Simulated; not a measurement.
The system is CaNi2P2.

```
Ni Ca P
1.0
    -1.94466    1.94466    4.65563
     1.94466   -1.94466    4.65563
     1.94466    1.94466   -4.65563
Ni Ca P
2 1 2
Direct
  0.25000 0.75000 0.50000
  0.75000 0.25000 0.50000
  0.00000 0.00000 0.00000
  0.37561 0.37561 0.00000
  0.62439 0.62439 0.00000
```

The cell comes from a database or a generator and needn't be the stable form of this composition.

| Item | Value |
| --- | --- |
| Program | unnamed code |
| Task | single point |
| Functional | PBE |
| Potentials or basis | built-in PAW |
| Cutoff | 420 eV (not typed: the program's choice for these potentials) |
| k mesh | 10 × 10 × 10 |
| Occupations | fermi-dirac, width 0.05 eV |
| Spin | collinear spin, ferromagnetic start |
| Starting moments | [1.0, 1.0, 0.0, 0.0, 0.0] μB |

On this cell: pressure 2.9 GPa; largest force 0.132 eV/Å; net moment 0.00 μB per cell; band gap on the k mesh none (metal or under the smearing width).

The same run follows on a disturbed copy (atoms moved at random, drawn with an rms of 0.05 Å):

```
Ni Ca P
1.0
    -1.94466    1.94466    4.65563
     1.94466   -1.94466    4.65563
     1.94466    1.94466   -4.65563
Ni Ca P
2 1 2
Direct
  0.24598 0.74874 0.49917
  0.75506 0.26031 0.51217
  0.99478 0.99999 0.99536
  0.37605 0.38631 0.00786
  0.63921 0.63693 0.02117
```

Problem. What changes?

Solution. The energy (extrapolated to zero smearing) moves by +6.4 meV/atom; pressure 3.3 GPa; largest force 0.714 eV/Å; net moment 0.00 μB per cell; band gap on the k mesh none (metal or under the smearing width).

Forces on the atoms (eV/Å):
```
Ni   0.173  0.363  0.263
Ni  -0.023 -0.136  0.035
Ca   0.182  0.203  0.040
P   -0.239  0.141  0.081
P   -0.094 -0.571 -0.419
```

Stress tensor (GPa, compression positive):
```
 3.21  0.05 -0.20
 0.05  3.69  0.77
-0.20  0.77  2.88
```

Caveats: the starting moments weren't kept.

Timing: of two timed runs behind this (PBE single point; inputs of 5 atoms), the shorter needed 28 s of wall time and the longer 3.9 min, on 2 threads of Intel Xeon Platinum 8259CL (Skylake/Cascade Lake). Launch command: `dft run input.yaml --threads 2 --pin off --max-ram 5120MiB --backend cpu --events-out ev --progress --plain --runs-dir out`. The hosts were shared with other jobs. The program was a development build.
